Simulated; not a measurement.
**BaAl4 (I4/mmm): equation of state with a fit, by script**

Where is the equilibrium volume of BaAl4 (I4/mmm), and how stiff is it? A script is to give an equation of state with a fit; the system is BaAl4 (I4/mmm).

Computed with an electronic-structure code through its Python package. Level of theory: DFT PBEsol, plane waves, PAW.

### Step 1. The structure

It takes space group I4/mmm (No. 139, tetragonal). Conventional cell: a = 4.563 Å, b = 4.563 Å, c = 11.355 Å, α = 90.00°, β = 90.00°, γ = 90.00°. Around Ba (site symmetry 4/mmm) lie 16 Al at 3.50 to 3.64 Å. Al (site symmetry -4m2) has 4 Al at 2.72 Å as nearest neighbours. Around Al (site symmetry 4mm) lie 5 Al at 2.72 Å.

No structure file is read: the coordinates are typed or built in the script.

### Step 2. The script

Contents of baal4_eos.py:

```python
"""Bulk modulus of BaAl4 from an E(V) curve."""

import dft as az
from ase.eos import EquationOfState
from ase.units import GPa
import numpy as np

VECTORS = np.array([
    [-2.281644, 2.281644, 5.677541],
    [2.281644, -2.281644, 5.677541],
    [2.281644, 2.281644, -5.677541],
])
SITES = [
    ("Ba", (0.0, 0.0, 0.0)),
    ("Al", (0.25, 0.75, 0.5)),
    ("Al", (0.75, 0.25, 0.5)),
    ("Al", (0.38006, 0.38006, 0.0)),
    ("Al", (0.61994, 0.61994, 0.0)),
]


def make_crystal(cell):
    crystal = az.Crystal(lattice=az.Lattice.of(cell))
    for symbol, position in SITES:
        crystal = crystal.atom(symbol, position)
    return crystal

# scale the volume, keep shape and fractions
volumes, energies = [], []
for scale in np.linspace(0.95, 1.07, 5):
    cell = VECTORS * scale ** (1 / 3)
    calc = (
        make_crystal(cell).calculation()
        .functional("pbesol")
        .occupations(az.OccupationsMethod.METHFESSEL_PAXTON)
        .basis(500)
        .kpoints(8, 8, 8)
    )
    data = calc.run(threads=1).report
    volumes.append(abs(np.linalg.det(cell)) / len(SITES))
    energies.append(data["free_energy_ev"] / len(SITES))
    print(f"V = {volumes[-1]:8.4f} A^3/atom  F = {energies[-1]:.5f} eV/atom")

eos = EquationOfState(volumes, energies, eos="birchmurnaghan")
v0, e0, bulk = eos.fit()
print(f"V0 = {v0:.4f} A^3/atom, E0 = {e0:.5f} eV/atom, B = {bulk / GPa:.1f} GPa")
eos.plot("eos.png")
```

### Step 3. The calls as engine input

The engine receives this input (first run):

```yaml
crystal:
  lattice:
    - [-2.2429645954899295, 2.2429645954899295, 5.581292897771295]
    - [2.2429645954899295, -2.2429645954899295, 5.581292897771295]
    - [2.2429645954899295, 2.2429645954899295, -5.581292897771295]
  atoms:
    - { symbol: Ba, position: [0.0, 0.0, 0.0] }
    - { symbol: Al, position: [0.25, 0.75, 0.5] }
    - { symbol: Al, position: [0.75, 0.25, 0.5] }
    - { symbol: Al, position: [0.38006, 0.38006, 0.0] }
    - { symbol: Al, position: [0.61994, 0.61994, 0.0] }
basis:
  ecutwfc: 500.0
kpoints:
  mp_grid:
    grid: [8, 8, 8]
hamiltonian:
  xc: pbesol
scf:
  occupations:
    method: methfessel_paxton
```

### Step 4. The run

Started as:

```bash
> python baal4_eos.py
```

The log of the run:

```text
V =  22.4631 A^3/atom  F = -1592.40390 eV/atom
V =  23.1725 A^3/atom  F = -1592.40527 eV/atom
V =  23.8818 A^3/atom  F = -1592.39936 eV/atom
V =  24.5912 A^3/atom  F = -1592.38728 eV/atom
V =  25.3005 A^3/atom  F = -1592.37001 eV/atom
V0 = 22.9377 A^3/atom, E0 = -1592.40568 eV/atom, B = 56.2 GPa
```

Run time: 38 s. Hardware: 1 thread of Arm Neoverse V1, shared host; peak memory 0.5 GiB.

### Step 5. What changed from run to run

The engine's inputs for some of the other runs:

Run 2, against run 1:

```diff
@@ -3,3 +3,3 @@
-    - [-2.2429645954899295, 2.2429645954899295, 5.581292897771295]
-    - [2.2429645954899295, -2.2429645954899295, 5.581292897771295]
-    - [2.2429645954899295, 2.2429645954899295, -5.581292897771295]
+    - [-2.266330491615228, 2.266330491615228, 5.639435549847222]
+    - [2.266330491615228, -2.266330491615228, 5.639435549847222]
+    - [2.266330491615228, 2.266330491615228, -5.639435549847222]
```

Run 3, against run 1:

```diff
@@ -3,3 +3,3 @@
-    - [-2.2429645954899295, 2.2429645954899295, 5.581292897771295]
-    - [2.2429645954899295, -2.2429645954899295, 5.581292897771295]
-    - [2.2429645954899295, 2.2429645954899295, -5.581292897771295]
+    - [-2.2892242683101065, 2.2892242683101065, 5.6964034010238365]
+    - [2.2892242683101065, -2.2892242683101065, 5.6964034010238365]
+    - [2.2892242683101065, 2.2892242683101065, -5.6964034010238365]
```

Run 4, against run 1:

```diff
@@ -3,3 +3,3 @@
-    - [-2.2429645954899295, 2.2429645954899295, 5.581292897771295]
-    - [2.2429645954899295, -2.2429645954899295, 5.581292897771295]
-    - [2.2429645954899295, 2.2429645954899295, -5.581292897771295]
+    - [-2.3116690747698843, 2.3116690747698843, 5.752254054724612]
+    - [2.3116690747698843, -2.3116690747698843, 5.752254054724612]
+    - [2.3116690747698843, 2.3116690747698843, -5.752254054724612]
```

Lines on the test bed's own set-up are left out of the output.

### Step 6. Run by run

From the records of these 5 runs:

```csv
run,volume (Å³/atom),energy from run 2 (meV/atom),SCF cycles,CPU time (s)
1,22.463,1.37,6,7.6
2,23.172,0.00,6,6.7
3,23.882,5.91,6,7
4,24.591,17.99,6,7.1
5,25.301,35.26,6,7.3
```

Energies are free energies F = E - TS of the smeared occupations. 

### Step 7. What came out

| quantity | value |
| --- | --- |
| runs compared | 5 |
| range of energy | 35.26 meV/atom |
| lowest point, volume (Å³/atom) | 23.172 |
| equilibrium volume (fit) | 22.94 Å³/atom |
| bulk modulus (fit) | 56 GPa |

**Reading.** A third-order Birch-Murnaghan fit through the 5 points has its minimum at 22.94 Å³ an atom, 3.0 % below the typed cell, with a bulk modulus of 56 GPa and dB/dP = 4.5. From that minimum the energy rises by 1.8 meV an atom on the compressed side and 35.7 meV on the expanded side. The window is off centre, so dB/dP is rough. Shape and fractional positions are held along the curve, so the bulk modulus is an upper value where they are free to relax. The structure comes from a database of computed cells and needn't be a stable or known phase.
